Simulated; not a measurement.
## Band structure of CaSnO3

```yaml
crystal:
  lattice:
    - [3.94500, 0.00000, 0.00000]
    - [0.00000, 3.94500, 0.00000]
    - [0.00000, 0.00000, 3.94500]
  atoms:
    - { symbol: Ca, position: [0.00000, 0.00000, 0.00000] }
    - { symbol: Sn, position: [0.50000, 0.50000, 0.50000] }
    - { symbol: O, position: [0.50000, 0.50000, 0.00000] }
    - { symbol: O, position: [0.00000, 0.50000, 0.50000] }
    - { symbol: O, position: [0.50000, 0.00000, 0.50000] }
```

Atoms are numbered in the order listed.

The cell comes from COD entry 1541644, which wasn't checked; take it as a given geometry. It is an old determination, and later ones may differ.

No spin–orbit coupling, which matters for the heavy atoms here.

Method: DFT, PBE, all-electron LAPW, scalar-relativistic.

Numerical set-up: a Γ-centred 6×6×6 k mesh, Fermi–Dirac smearing of 0.01 eV, basis error target 1 meV/atom, no spin polarisation.

Points in fractions of the reciprocal vectors of this cell: Γ (0, 0, 0), X (0, 0.5, 0), M (0.5, 0.5, 0), R (0.5, 0.5, 0.5). The path joins them by straight lines in the order Γ–X–M–Γ–R–X–R–M; legs that retrace an earlier one aren't tabulated. Energies are in eV from the top of the valence band.

List the levels at Γ between -20 and 5.5 eV.

-19.42 (×3), -18.68, -14.42 (×2), -5.39 (×3), -1.19 (×3), -1.06 (×3), 2.59, 4.62 (×2), 5.46.

List the levels at R between -20 and 5.5 eV.

-19.85 (×2), -19.45 (×3), -16.98 (×3), -9.41, -3.12 (×3), -0.44 (×2), 0.00 (×3), 5.16 (×3).

List the levels at X between -20 and 5.5 eV.

-19.44 (×2), -19.42, -17.20, -17.06, -14.40, -5.11 (×2), -4.33, -3.00, -1.91, -1.51 (×2), -1.30 (×2).

What is the band gap?

2.59 eV, indirect from R (0.5, 0.5, 0.5) to Γ.

Kohn–Sham gaps of semilocal functionals usually fall short of measured ones.

The run behind this (5 atoms in its input) needed 36 s of wall time on 2 threads (processor not recorded). The program was a development build.
